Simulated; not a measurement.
# AgAu: distorted cells

The calculation used an electronic-structure code, DFT PBEsol, scalar-relativistic, plane waves, PAW.

Plane waves to 420 eV, a k mesh through Γ of 18×18×10 on the computed 2-atom cell and Gaussian smearing (0.10 eV); no spin polarisation.

Reference cell:

```
CELL_PARAMETERS angstrom
2.93517 0.00000 0.00000
-1.46758 2.54193 0.00000
0.00000 0.00000 4.69691
ATOMIC_POSITIONS crystal
Ag 0.00000 0.00000 0.50000
Au 0.66667 0.33333 0.00000
```

Each variant moves atoms of this cell by the vectors given, if any (Å), and then applies a symmetric strain (tensor components, Cartesian axes). The reference cell isn't relaxed at this level. Energies are per atom at zero smearing, counted from the lowest variant. Pressure is positive in compression.

1. strain (xx yy zz yz xz xy, %) -5.07 -5.07 0.93 0.00 0.00 0.00; moves: Ag1 (0.000, 0.000, -0.060); Au2 (0.000, 0.000, 0.060)
2. strain (xx yy zz yz xz xy, %) -2.32 -2.32 -0.82 0.00 0.00 0.00
3. strain (xx yy zz yz xz xy, %) 1.15 1.15 -4.86 0.00 0.00 0.00
4. strain (xx yy zz yz xz xy, %) 4.02 4.02 2.52 0.00 0.00 0.00

| variant | ΔE (meV/atom) | P (GPa) | largest force (eV/Å) | gap on mesh (eV) | space group |
| --- | --- | --- | --- | --- | --- |
| 1 | 59.5 | 10.91 | 1.05 | 0 | P3m1 |
| 2 | 0.0 | 2.25 | 0.00 | 0 | P-6m2 |
| 3 | 27.2 | -0.72 | 0.00 | 0 | P-6m2 |
| 4 | ? | ? | ? | ? | ? |

**Question.** Give the withheld rows.

**Answer.**
| variant | ΔE (meV/atom) | P (GPa) | largest force (eV/Å) | gap on mesh (eV) | space group |
| --- | --- | --- | --- | --- | --- |
| 4 | 131.9 | -13.55 | 0.00 | 0 | P-6m2 |

Spin-orbit coupling is left out, which matters for the bands of heavy elements.

Cost: 4 timed runs behind this (PBEsol single point; inputs of 2 atoms) took 12 to 17 s of wall time each, on one thread (processor not recorded). Launch command: `dft run input.yaml --threads 1 --pin off --max-ram 1331MiB --backend cpu --events-out ev --progress --plain --runs-dir out`. The program was a development build.
